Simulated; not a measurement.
# BaAs2Pd2 (P4/mmm): further runs

One crystal, BaAs2Pd2, is run at these levels: PBEsol, revPBE, RPBE; tasks: relaxation of cell and atoms.

Program: an electronic-structure code. These are calculated values, not measurements. Logs are shortened: lines on timing, memory, paths and dates and some standing lists are left out, and cuts for length are marked.

### Step 1. The structure

It takes space group P4/mmm (No. 123, tetragonal). The conventional cell has a = 4.376 Å, b = 4.376 Å, c = 5.785 Å, α = 90.00°, β = 90.00°, γ = 90.00°. Ba (site symmetry 4/mmm) is surrounded by 8 As at 3.48 Å and 8 Pd at 3.63 Å. Pd (site symmetry mmm) is surrounded by 4 As at 2.55 Å. As (site symmetry 4mm) is surrounded by 4 Pd at 2.55 Å and 1 As at 2.60 Å.

The cell is a database's computed one.

### Step 2. Relaxation of cell and atoms, PBEsol

The input, input.yaml:

```yaml
crystal:
  lattice:
    - [4.37614244, 0.0, 0.0]
    - [0.0, 4.37614244, 0.0]
    - [0.0, 0.0, 5.78547594]
  atoms:
    - { symbol: Ba, position: [0.0, 0.0, 0.0] }
    - { symbol: Pd, position: [0.0, 0.5, 0.5] }
    - { symbol: Pd, position: [0.5, 0.0, 0.5] }
    - { symbol: As, position: [0.5, 0.5, 0.27529316] }
    - { symbol: As, position: [0.5, 0.5, 0.72470684] }
hamiltonian:
  xc: pbesol
  pseudopotentials: { kind: paw }
kpoints:
  mp_grid: { grid: [6, 6, 5] }
scf:
  occupations: { method: fermi_dirac, width: 0.05 }
output:
  forces: true
  stress: true
relax:
  f_tol: 0.01
  max_steps: 40
  cell: { stress_tol: 0.05 }
```

Potentials or basis: built-in PAW.

Started as:

```
$ dft run input.yaml --threads 2 --pin off --max-ram 5632MiB --backend cpu --events-out ev --progress --plain --runs-dir out
```

The log of the run:

```text
Warning: RAYON_NUM_THREADS=2 ignored (pool sized by the plan → 2); use --threads N
Engine: dft, x86_64-unknown-linux-gnu
Pseudopotentials: kind: paw
Pseudopotential: Ba, paw, valence charge 10, recommended cutoff 420 eV (normal), Ba.paw
Pseudopotential: Pd, paw, valence charge 18, recommended cutoff 420 eV (normal), Pd.paw
Pseudopotential: As, paw, valence charge 15, recommended cutoff 420 eV (normal), As.paw
Functional definition: PBEsol
  exchange = pbesol_x
  correlation = pbesol_c
Crystal: 5 atoms, lattice volume = 110.795 Å³
Basis set: ecut = 420 eV, 2147 PW (Γ), exchange–correlation on 60×60×80 points (8 copies of the dense FFT grid, shifted against one another)
Bands: 46, of which v1, the nominal top of the filled ones, is band 38 counted from 1 (37 counted from 0)
Symmetry: 16 space group operations
Space group: P4/mmm (ITA 123), of the structure as read, at distance tolerance 4.8e-5 Å
k-points: 30 of 180
Non-local potential: Ba, projectors of the file, l = 0: 3, l = 1: 2, l = 2: 2, l = 3: 2
Non-local potential: Pd, projectors of the file, l = 0: 2, l = 1: 2, l = 2: 2, l = 3: 1
Non-local potential: As, projectors of the file, l = 0: 2, l = 1: 2, l = 2: 3, l = 3: 1
PAW form: soft (Blöchl's): semilocal exchange-correlation on the pseudo side does not see the compensation charge
PAW frozen core: Ba, regenerated for the run's functional, and the local potential with it (the file was generated under x = pbe(κ = 0.804, μ = 0.2195149727645171), c = pbe(β = 0.06672455060314922))
PAW frozen core: Pd, regenerated for the run's functional, and the local potential with it (the file was generated under x = pbe(κ = 0.804, μ = 0.2195149727645171), c = pbe(β = 0.06672455060314922))
PAW frozen core: As, regenerated for the run's functional, and the local potential with it (the file was generated under x = pbe(κ = 0.804, μ = 0.2195149727645171), c = pbe(β = 0.06672455060314922))
PAW one-centre angular grid: Ba, 194 points (default); XC on 64 Gauss nodes
PAW one-centre angular grid: Pd, 590 points (default); XC on 64 Gauss nodes
PAW one-centre angular grid: As, 590 points (default); XC on 64 Gauss nodes
Initial density: superposition of atomic densities (neutral atoms: chi_scale 0, normalization atom), corrected by the library's trained network
Initial wavefunctions: pseudopotential atomic-orbital guess
Functional: x = pbesol(κ = 0.804, μ = 0.12345679012345678), c = pbesol(β = 0.046)
SCF iter   1: F=—  HF=-29305.855225 eV  |F-HF|=—  |Δ(HF+E_count)|=         —  Δρ=6.02e-3  dr2=4.86e-2  ethr=1.77e-3  ⟨swp⟩=7.5  Hψ=5670  notcnv=0  defer=11
preconditioner: auto → Resta (q_TF=auto, 2.562 Å⁻¹)  ε∞=7.2  [insulator: Δε(μ)=0.195 eV  Ē_g=8.753 eV  σ=0.050 eV  W_gap=0.56  n_scr=28 (ndim 8)  ℏωp=21.7 eV  f_vac=0.004  D(μ)=0.74/eV (n_scr^D=2)  ε∞_Penn≈7.2]
SCF iter   2: F=—  HF=-29305.845386 eV  |F-HF|=—  |Δ(HF+E_count)|=   9.84e-3  Δρ=2.89e-3  dr2=1.16e-2  ethr=6.39e-5  ⟨swp⟩=2.2  Hψ=2894  notcnv=0  defer=53
SCF iter   3: F=—  HF=-29305.842033 eV  |F-HF|=—  |Δ(HF+E_count)|=   3.35e-3  Δρ=6.32e-4  dr2=1.20e-3  ethr=1.53e-5  ⟨swp⟩=2.0  Hψ=2112  notcnv=0  defer=53
SCF iter   4: F=—  HF=-29305.841813 eV  |F-HF|=—  |Δ(HF+E_count)|=   2.19e-4  Δρ=2.17e-4  dr2=1.24e-4  ethr=1.58e-6  ⟨swp⟩=2.1  Hψ=1855  notcnv=0  defer=53
[... 53 lines left out ...]
preconditioner: auto → Resta (q_TF=auto, 2.582 Å⁻¹)  ε∞=7.3  [insulator: Δε(μ)=0.137 eV  Ē_g=8.874 eV  σ=0.050 eV  W_gap=0.57  n_scr=28 (ndim 8)  ℏωp=22.3 eV  f_vac=0.001  D(μ)=1.42/eV (n_scr^D=6)  ε∞_Penn≈7.3]
SCF iter   2: F=—  HF=-29305.895471 eV  |F-HF|=—  |Δ(HF+E_count)|=   4.13e-5  Δρ=3.14e-5  dr2=2.43e-7  ethr=9.19e-10  ⟨swp⟩=3.1  Hψ=2767  notcnv=0
SCF iter   3: F=—  HF=-29305.895471 eV  |F-HF|=—  |Δ(HF+E_count)|=   5.69e-8  Δρ=9.02e-6  dr2=2.46e-8  ethr=3.20e-10  ⟨swp⟩=2.6  Hψ=2509  notcnv=0
SCF iter   4: F=—  HF=-29305.895471 eV  |F-HF|=—  |Δ(HF+E_count)|=  5.17e-10  Δρ=1.34e-6  dr2=1.17e-9  ethr=3.24e-11  ⟨swp⟩=2.0  Hψ=2220  notcnv=0
SCF iter   5: F=—  HF=-29305.895471 eV  |F-HF|=—  |Δ(HF+E_count)|=  3.78e-10  Δρ=4.98e-7  dr2=1.50e-10  ethr=1.54e-12  ⟨swp⟩=2.0  Hψ=2197  notcnv=0
SCF iter   6: F=-29305.895471 eV  HF=-29305.895471 eV  |F-HF|=0.00e0  |Δ(HF+E_count)|=  2.55e-11  Δρ=4.60e-8  dr2=1.90e-12  ethr=1.00e-12  ⟨swp⟩=4.8  Hψ=5162  notcnv=0
SCF 5 converged in 6 iterations: F = -29305.895471 eV  dr2 = 1.90e-12
relax step   5: F+E_penalty+E_count = -29305.89547099 eV  Δ(F+E_penalty+E_count) = +8.367e-4 eV  max|allowed force component| = 5.773e-3 eV/Å  Δτ_max = 0.0000 Å  P = +0.013 GPa  Ω = 105.781 Å³  stress off target by 3.25e-2 GPa  SCF on the basis re-selected at this cell (its energy is not comparable with the rows above)  (6 SCF iters)
basis re-selected at this cell: Δ(F+E_penalty+E_count) = +8.367e-4 eV, ΔP = +0.004 GPa vs the last step (what re-selecting the basis moved, of the pressure what is left beyond the Pulay correction that the steps carried, after the strain that the cell walked since its last selection, with what the two solves' SCF thresholds leave and, on support functions, any second-order correction that the steps lacked; it is no measure of the basis error at this ecutwfc). This SCF's stress stands 3.25e-2 GPa from its target on what of the cell is left free (relax.cell.stress_tol is 5.00e-2 GPa) and its largest allowed force component is 5.77e-3 eV/Å (relax.f_tol is 1.00e-2 eV/Å): within both
SCF converged after 6 iterations
Free energy (F): -29305.895471 eV
Harris-Foulkes:  -29305.895471 eV  (|F-HF|=0.00e0)
Internal energy: -29305.881753 eV  (E = F + TS)
E sigma→0 (E₀):  -29305.888612 eV
Entropy (-TS):   -0.013718 eV (-2.744 meV/atom)
Fermi energy:    13.363679 eV
--- Per-component energies (eV) ---
  E_band       = -885.515593
  E_kinetic    = 1408.395113
  E_local      = -9690.183451  (includes V_loc(G=0)·N_el)
  E_nonlocal   = -837.295337
  E_hartree    = 4596.103534
  E_xc         = -662.221975
  E_vxc        = -719.980796  (∫ρ·V_xc dr)
  E_paw        = -16099.066711  (= ΣΔE_a)
  E_vpaw       = -238.658666  (= ΣTr[D̂ρ^β])
  E_aug_tail   = 0.000422  (compensation charges beyond the density's cutoff)
  E_ewald      = -8024.302687
  E_core_change = 2.689339  (= ΣΔE_core)
  E_smearing   = -0.013718  (= −TS)
  E_closure    = -0.000000  (closes the sum)
  Σ components = -29305.895471   (vs F -29305.895471, Δ=0.00e0)
--- Forces (eV/Å), atoms counted from 1 ---
  atom   1  Ba     0.00000000     0.00000000     0.00000000
  atom   2  Pd     0.00000000     0.00000000     0.00000000
  atom   3  Pd     0.00000000     0.00000000     0.00000000
  atom   4  As     0.00000000     0.00000000    -0.00577299
  atom   5  As     0.00000000     0.00000000     0.00577299
  max |Σ_I F_I| component: 8.67e-19 eV/Å
--- Stress (GPa, compression-positive) ---
        0.032515       0.000000       0.000000
        0.000000       0.032515       0.000000
        0.000000       0.000000      -0.026206
  P = ⅓ Tr σ = 0.0129 GPa (0.129 kbar)
--- Relaxed structure (4 steps of the walk, 4 accepted, 1 SCFs on fresh bases) ---
  F+E_penalty+E_count = -29305.89547099 eV   max|allowed force component| = 5.773e-3 eV/Å   (the final SCF, on the basis selected at the relaxed cell)
  cell:  # Å, volume = 105.7811 Å³
    - [4.322607876586417, 0.0, 0.0]
    - [0.0, 4.322607876586417, 0.0]
    - [0.0, 0.0, 5.661304906578431]
  atoms:
    - { symbol: Ba, position: [-5.776281477730526e-35, 8.251830682472181e-36, -4.797457616879989e-19] }
    - { symbol: Pd, position: [-3.8508543184870177e-35, 0.5, 0.5] }
    - { symbol: Pd, position: [0.5, -3.575793295737945e-35, 0.5] }
    - { symbol: As, position: [0.5, 0.5, 0.2624470075862336] }
    - { symbol: As, position: [0.5, 0.5, 0.7375529924137665] }
```

Wall time 59 s (2 threads of AMD EPYC, shared host); peak memory 0.55 GiB.

What came out:

```
Free energy                            : -29305.8955 eV
Relaxed volume                         : 21.16 Å³/atom
Relaxed cell                           : a = 4.323 Å, b = 4.323 Å, c = 5.661 Å, α = 90.00°, β = 90.00°, γ = 90.00°
Space group after relaxing (to 0.05 Å) : P4/mmm (No. 123)
Energy gained by relaxing              : 10.7 meV/atom
Ionic steps                            : 5
Pressure after relaxing                : 0.0 GPa
Largest force after relaxing           : 0.006 eV/Å
```

Forces on the atoms (eV/Å):
```
Ba   0.000  0.000  0.000
Pd   0.000  0.000  0.000
Pd   0.000  0.000  0.000
As   0.000  0.000 -0.006
As   0.000  0.000  0.006
```

Step by step:
```tsv
step	energy change (eV)	largest force (eV/Å)	volume (Å³)
1	0.0000	0.3360	110.80
2	-0.0503	0.1853	104.97
3	-0.0542	0.0424	105.84
4	-0.0545	0.0056	105.78
5	-0.0537	0.0058	105.78
```

Final structure:
```
Ba Pd As
1.0
     4.32261    0.00000    0.00000
     0.00000    4.32261    0.00000
     0.00000    0.00000    5.66130
Ba Pd As
1 2 2
Direct
  0.00000 0.00000 0.00000
  0.00000 0.50000 0.50000
  0.50000 0.00000 0.50000
  0.50000 0.50000 0.26245
  0.50000 0.50000 0.73755
```

Caveat: the plane-wave basis is chosen anew once the cell has moved, so the energies of steps on either side of that aren't comparable; the PAW data sets come from PBE, with cores solved anew for the run's functional, which leaves a small shift of forces and pressure. Spin-orbit coupling is left out, which matters for the levels of Ba.

### Step 3. Relaxation of cell and atoms, revPBE

input.yaml: that of step 2 with these lines changed.

```diff
@@ -12,3 +12,3 @@
 hamiltonian:
-  xc: pbesol
+  xc: revpbe
   pseudopotentials: { kind: paw }
@@ -21,2 +21,6 @@
   stress: true
+  write_density: true
+  write_potential: true
+  elf: true
+  volumetric_format: npy
 relax:
```

Potentials or basis: built-in PAW.

Started as:

```
$ dft run input.yaml --threads 2 --pin off --max-ram 5632MiB --backend cpu --events-out ev --progress --plain --runs-dir out
```

Run time: 65 s. Hardware: 2 threads of AMD EPYC, shared host; peak memory 0.56 GiB.

The run converged. Its results:

```
Free energy                            : -29637.5407 eV
Relaxed volume                         : 23.10 Å³/atom
Relaxed cell                           : a = 4.446 Å, b = 4.446 Å, c = 5.842 Å, α = 90.00°, β = 90.00°, γ = 90.00°
Space group after relaxing (to 0.05 Å) : P4/mmm (No. 123)
Energy gained by relaxing              : 15.2 meV/atom
Ionic steps                            : 5
Pressure after relaxing                : 0.0 GPa
Largest force after relaxing           : 0.004 eV/Å
Band gap on the k mesh                 : none (metal or under the smearing width)
```

Forces on the atoms (eV/Å):
```
Ba   0.000  0.000  0.000
Pd   0.000  0.000  0.000
Pd   0.000  0.000  0.000
As   0.000  0.000 -0.004
As   0.000  0.000  0.004
```

Step by step:
| step | energy change (eV) | largest force (eV/Å) | volume (Å³) |
| --- | --- | --- | --- |
| 1 | 0.0000 | 0.6995 | 110.80 |
| 2 | -0.0717 | 0.0323 | 117.02 |
| 3 | -0.0750 | 0.0207 | 115.76 |
| 4 | -0.0752 | 0.0039 | 115.48 |
| 5 | -0.0761 | 0.0037 | 115.48 |

Final structure:
```
Ba Pd As
1.0
     4.44603    0.00000    0.00000
     0.00000    4.44603    0.00000
     0.00000    0.00000    5.84214
Ba Pd As
1 2 2
Direct
  0.00000 0.00000 0.00000
  0.00000 0.50000 0.50000
  0.50000 0.00000 0.50000
  0.50000 0.50000 0.27082
  0.50000 0.50000 0.72918
```

Levels at points of the mesh, in eV from the Fermi level:
```tsv
k point	band 35	band 36	band 37	band 38	band 39	band 40	band 41	band 42
(0.00, 0.00, 0.00)	-1.83	-1.66	-0.84	1.30	2.30	2.33	2.33	3.94
(0.00, -0.50, 0.00)	-2.01	-1.43	-0.81	-0.63	1.34	2.63	2.73	2.93
(-0.50, -0.50, 0.00)	-2.13	-1.67	-1.58	-0.18	-0.18	-0.05	4.62	4.62
```

Caveat: the plane-wave basis is chosen anew once the cell has moved, so the energies of steps on either side of that aren't comparable; the PAW data sets come from PBE, with cores solved anew for the run's functional, which leaves a small shift of forces and pressure.

### Step 4. Relaxation of cell and atoms, RPBE

input.yaml: that of step 3 with these lines changed.

```diff
@@ -12,3 +12,3 @@
 hamiltonian:
-  xc: revpbe
+  xc: rpbe
   pseudopotentials: { kind: paw }
@@ -21,6 +21,2 @@
   stress: true
-  write_density: true
-  write_potential: true
-  elf: true
-  volumetric_format: npy
 relax:
```

Started as:

```
$ dft run input.yaml --threads 2 --pin off --max-ram 5632MiB --backend cpu --events-out ev --progress --plain --runs-dir out
```

Wall time 62 s (2 threads of AMD EPYC, shared host); peak memory 0.56 GiB.

It converged, with:

```yaml
Free_energy: -29648.1287 eV
Relaxed_volume: 23.35 Å³/atom
Relaxed_cell: a = 4.461 Å, b = 4.461 Å, c = 5.867 Å, α = 90.00°, β = 90.00°, γ = 90.00°
Space_group_after_relaxing_to_0.05_Å: P4/mmm (No. 123)
Energy_gained_by_relaxing: 19.8 meV/atom
Ionic_steps: 5
Pressure_after_relaxing: 0.0 GPa
Largest_force_after_relaxing: 0.004 eV/Å
```

Forces in eV/Å, atoms in the order of the input:
```
Ba   0.000  0.000  0.000
Pd   0.000  0.000  0.000
Pd   0.000  0.000  0.000
As   0.000  0.000 -0.004
As   0.000  0.000  0.004
```

The path:
```csv
step,energy change (eV),largest force (eV/Å),volume (Å³)
1,0.0000,0.7300,110.80
2,-0.0940,0.0227,118.45
3,-0.0978,0.0200,117.08
4,-0.0980,0.0043,116.76
5,-0.0991,0.0039,116.76
```

Final structure:
```cif
data_structure
_symmetry_space_group_name_H-M 'P 1'
_symmetry_Int_Tables_number 1
_cell_length_a 4.4611
_cell_length_b 4.4611
_cell_length_c 5.8668
_cell_angle_alpha 90.000
_cell_angle_beta 90.000
_cell_angle_gamma 90.000
_cell_volume 116.76
loop_
_atom_site_label
_atom_site_type_symbol
_atom_site_fract_x
_atom_site_fract_y
_atom_site_fract_z
_atom_site_occupancy
Ba1 Ba 0.00000 0.00000 0.00000 1
Pd1 Pd 0.00000 0.50000 0.50000 1
Pd2 Pd 0.50000 0.00000 0.50000 1
As1 As 0.50000 0.50000 0.27205 1
As2 As 0.50000 0.50000 0.72795 1
```

Caveat: the plane-wave basis is chosen anew once the cell has moved, so the energies of steps on either side of that aren't comparable; the PAW data sets come from PBE, with cores solved anew for the run's functional, which leaves a small shift of forces and pressure. The run has no spin-orbit coupling, so splittings on Ba are missing.

### Step 5. The runs side by side

| level | pressure (GPa) | relaxed volume (Å³/atom) |
| --- | --- | --- |
| PBEsol | 0.0 | 21.16 |
| revPBE | 0.0 | 23.10 |
| RPBE | 0.0 | 23.35 |

Alike in all rows: task relaxation of cell and atoms; potentials or basis built-in PAW; no spin polarisation; cell relaxed; k mesh 6 × 6 × 5; cutoff (eV) 420; smearing fermi-dirac 0.05 eV.

Caveats: the plane-wave basis is chosen anew once the cell has moved, so the energies of steps on either side of that aren't comparable; the PAW data sets come from PBE, with cores solved anew for the run's functional, which leaves a small shift of forces and pressure.

Absolute energies hang on the potentials; compare differences alone.
